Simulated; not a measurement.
Calculated with an electronic-structure code: ThS, relaxation

Run with:

```bash
dft run input.yaml --threads 2 --pin off --max-ram 2560MiB --backend cpu --events-out ev --progress --plain --runs-dir out
```

Input:

```yaml
crystal:
  lattice:
    - [0.0, 2.871951, 2.871951]
    - [2.871951, 0.0, 2.871951]
    - [2.871951, 2.871951, 0.0]
  atoms:
    - { symbol: S, position: [0.0, 0.0, 0.0] }
    - { symbol: Th, position: [0.5, 0.5, 0.5] }
  symmetry: { tolerance: 0.0003 }
kpoints:
  mp_grid: { grid: [8, 8, 8], shift: [0, 0, 0] }
magnetization:
  spin_polarized: false
scf:
  occupations: { method: gaussian, width: 0.0185 }
  lower_state_search: "off"
hamiltonian:
  pseudopotentials: { kind: paw }
  xc: pbe
basis:
  ecutwfc: 420
  fft_grid_basis: typed
relax:
  max_steps: 60
  cell: { p_target: 0.0 }
  f_tol: 0.03
output:
  forces: true
  stress: true
  eigenvalues: true
  bader: true
  populations: true
  elf: true
  write_potential: true
  volumetric_format: npy
  dos:
    e_range: [-12, 8]
    de: 0.05
    projected: { site_lists: { S: [S], Th: [Th] } }
  write_density: true
checkpoint:
  read: saved_state
```

Origin of the cell: a database entry, scaled a little.

The saved state is a converged single point of the same cell.

Output (shortened):

```
Th: projections on atomic orbitals take those of the free atom [Xe 4f14 5d10] 5f0 6s2 6p6 6d2 7s2, of charge +0.00 (hamiltonian.pseudopotentials.projection_atoms); the dataset's partial waves […]
Pseudopotentials: kind: paw
Pseudopotential: S, paw, valence charge 6, recommended cutoff 420 eV (normal), S.paw
Pseudopotential: Th, paw, valence charge 12, recommended cutoff 420 eV (normal), Th.paw
Functional definition: PBE
  exchange = pbe_x(kappa = kappa, mu = beta*pi^2/3)
  correlation = pbe_c(beta = beta)
Crystal: 2 atoms, lattice volume = 47.376 Å³
Basis set: ecut = 420 eV, 941 PW (Γ), exchange–correlation on 60×60×60 points (8 copies of the dense FFT grid, shifted against one another)
Bands: 13, of which v1, the nominal top of the filled ones, is band 9 counted from 1 (8 counted from 0)
Symmetry: 48 space group operations
[… 7 lines left out …]
Initial density: read from a saved state, or passed on in memory by an earlier SCF of this step, an earlier step, the calling program or the single point that the run made first
Functional: x = pbe(κ = 0.804, μ = 0.219515), c = pbe(β = 0.066725)
SCF iter   1: F=—  HF=-14139.413501 eV  Δρ=1.55e-3  dr2=7.54e-4
SCF iter   2: F=—  HF=-14139.413741 eV  Δρ=7.03e-4  dr2=1.54e-4
SCF iter   3: F=—  HF=-14139.413864 eV  Δρ=2.92e-4  dr2=6.17e-5
SCF iter   4: F=—  HF=-14139.413861 eV  Δρ=5.47e-5  dr2=1.89e-6
SCF iter   5: F=-14139.413861 eV  HF=-14139.413861 eV  Δρ=1.14e-5  dr2=3.34e-8
relax step   1: F+E_penalty+E_count = -14139.413861 eV  Δ(F+E_penalty+E_count) = +0.000e0 eV  max|allowed force component| = 0.0 eV/Å  Δτ_max = 0.0000 Å  P = -1.543 GPa  Ω = 47.376 Å³  (5 SCF […]
relax step   2: F+E_penalty+E_count = -14139.403428 eV  Δ(F+E_penalty+E_count) = +1.043e-2 eV  max|allowed force component| = 0.0 eV/Å  Δτ_max = 0.0000 Å  P = +3.512 GPa  Ω = 45.460 Å³  energ […]
relax step   3: F+E_penalty+E_count = -14139.416998 eV  Δ(F+E_penalty+E_count) = -3.137e-3 eV  max|allowed force component| = 0.0 eV/Å  Δτ_max = 0.0000 Å  P = -0.076 GPa  Ω = 46.775 Å³  energ […]
relax step   4: F+E_penalty+E_count = -14139.417009 eV  Δ(F+E_penalty+E_count) = -1.042e-5 eV  max|allowed force component| = 0.0 eV/Å  Δτ_max = 0.0000 Å  P = +0.002 GPa  Ω = 46.744 Å³  energ […]
relax step   5: F+E_penalty+E_count = -14139.416942 eV  Δ(F+E_penalty+E_count) = +6.654e-5 eV  max|allowed force component| = 0.0 eV/Å  Δτ_max = 0.0000 Å  P = +0.004 GPa  Ω = 46.744 Å³  stress off target by 3.80e-3 GPa […]
SCF 5 converged in 4 iterations: F = -14139.416942 eV  dr2 = 2.00e-11
basis re-selected at this cell: Δ(F+E_penalty+E_count) = +6.654e-5 eV, ΔP = +0.002 GPa vs the last step (what re-selecting the basis moved, of the pressure what is left beyond the Pulay corre […]
SCF converged after 4 iterations
Free energy (F): -14139.416942 eV
Harris-Foulkes:  -14139.416942 eV  (|F-HF|=1.82e-11)
Internal energy: -14139.416102 eV  (E = F + TS)
E sigma→0 (E₀):  -14139.416522 eV
Entropy (-TS):   -0.000840 eV (-0.420 meV/atom)
Fermi energy:    14.857727 eV
--- Per-component energies (eV) ---
  E_band       = 18.585977
  E_kinetic    = 336.760492
  E_local      = -394.101146  (includes V_loc(G=0)·N_el)
  E_nonlocal   = 188.571962
  E_hartree    = 103.621119
  E_xc         = -487.298605
  E_vxc        = -267.002637  (∫ρ·V_xc dr)
  E_paw        = -12650.285831  (= ΣΔE_a)
  E_vpaw       = -52.884929  (= ΣTr[D̂ρ^β])
  E_aug_tail   = 0.000002  (compensation charges beyond the density's cutoff)
  E_ewald      = -1236.684096
  E_smearing   = -0.000840  (= −TS)
  Σ components = -14139.416942   (vs F -14139.416942, Δ=0.00e0)
--- Forces (eV/Å), atoms counted from 1 ---
  atom   1  S     -0.000000     0.000000     0.000000
  atom   2  Th     0.000000    -0.000000     0.000000
  max |Σ_I F_I| component: 0.0 eV/Å
--- Stress (GPa, compression-positive) ---
        0.003798      -0.000000      -0.000000
       -0.000000       0.003798      -0.000000
       -0.000000      -0.000000       0.003798
  P = ⅓ Tr σ = 0.0038 GPa (0.038 kbar)
--- Relaxed structure (4 steps of the walk, 3 accepted, 1 SCFs on fresh bases) ---
  F+E_penalty+E_count = -14139.416942 eV   max|allowed force component| = 0.0 eV/Å   (the final SCF, on the basis selected at the relaxed cell)
  cell:  # Å, volume = 46.7439 Å³
    - [0.0, 2.859114, 2.859114]
    - [2.859114, 0.0, 2.859114]
    - [2.859114, 2.859114, 0.0]
  atoms:
    - { symbol: S, position: [0.0, 0.0, 0.0] }
    - { symbol: Th, position: [0.5, 0.5, 0.5] }
--- Löwdin populations: 2 sites ---
  site symbol       q [e]
     0      S      5.9155
     1     Th     11.9724
  spilling = 0.006230 (of n_electrons = 18.000000)
--- Bader charges: 2 sites ---
  site symbol  charge [e]  shift [e]
     0      S     -1.6446     0.0000
     1     Th      1.6446     0.0000
  estimated error of the sums over rays = 2.3e-4 e
```

Before:

Space group Fm-3m (No. 225); the run's cell has a = 4.062 Å, b = 4.062 Å, c = 4.062 Å, α = 60.00°, β = 60.00°, γ = 60.00°. Shortest distances: S–Th 2.87 Å.

The relaxed structure.

Space group Fm-3m (No. 225); the run's cell has a = 4.043 Å, b = 4.043 Å, c = 4.043 Å, α = 60.00°, β = 60.00°, γ = 60.00°. Shortest distances: S–Th 2.86 Å.

```yaml
Free_energy_lowered_by: 1.5 meV/atom
Volume_change: -1.33 %
Final_pressure: 0.00 GPa
Relaxation_steps_listed: 5
Formation_energy_elements_under_the_same_functional_gases_as_molecules_uncorrected: -1.845 eV/atom
```

Caveats: no spin-orbit coupling, though heavy elements are present; the relaxation held the start's symmetry, so the end may be a saddle point.

It ran for 8.4 s on 2 threads of Arm Neoverse V1, on a shared host, peak memory 0.34 GiB, from a saved density.
